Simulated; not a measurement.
Crystal: FeO2.

```xyz
3
Lattice="1.4959 0.8636 4.9211 -1.4959 0.8636 4.9211 0.0000 -1.7273 4.9211" Properties=species:S:1:pos:R:3 pbc="T T T"
Fe    0.0000    0.0000    7.3817
O     0.0000    0.0000    3.4264
O     0.0000    0.0000   11.3371
```

The cell comes from a database or a generator and needn't be the stable form of this composition.

Base run:

* Program: an electronic-structure code
* Functional: r2SCAN
* Potentials or basis: all-electron LAPW, scalar-relativistic
* Cutoff: 388 eV (chosen from the basis error)
* Basis error allowed: 0.002 eV/atom
* k mesh: 10 × 10 × 10
* Occupations: fermi-dirac, width 0.05 eV
* Spin: collinear spin, ferromagnetic start
* Starting moments: [3.0, 0.0, 0.0] μB

Its results: pressure -10.5 GPa; net moment 4.00 μB per cell; site moments Fe +3.58; O +0.15 μB.

Task: The run is repeated on the same cell with these changes: functional from r2SCAN to PBEsol. What comes out?

Result: Pressure -24.6 GPa; net moment 2.00 μB per cell; site moments Fe +1.88; O +0.03 μB.

Caveats: a cell with one magnetic atom can't hold antiferromagnetic order, which such compounds often take.

Wall times with 3 atoms in the input: PBEsol band structure, 35 s; r2SCAN band structure, 38 s. They ran on 4 threads of Arm Neoverse V1. This isn't a like-for-like benchmark. The hosts were shared, and the program was a development build.
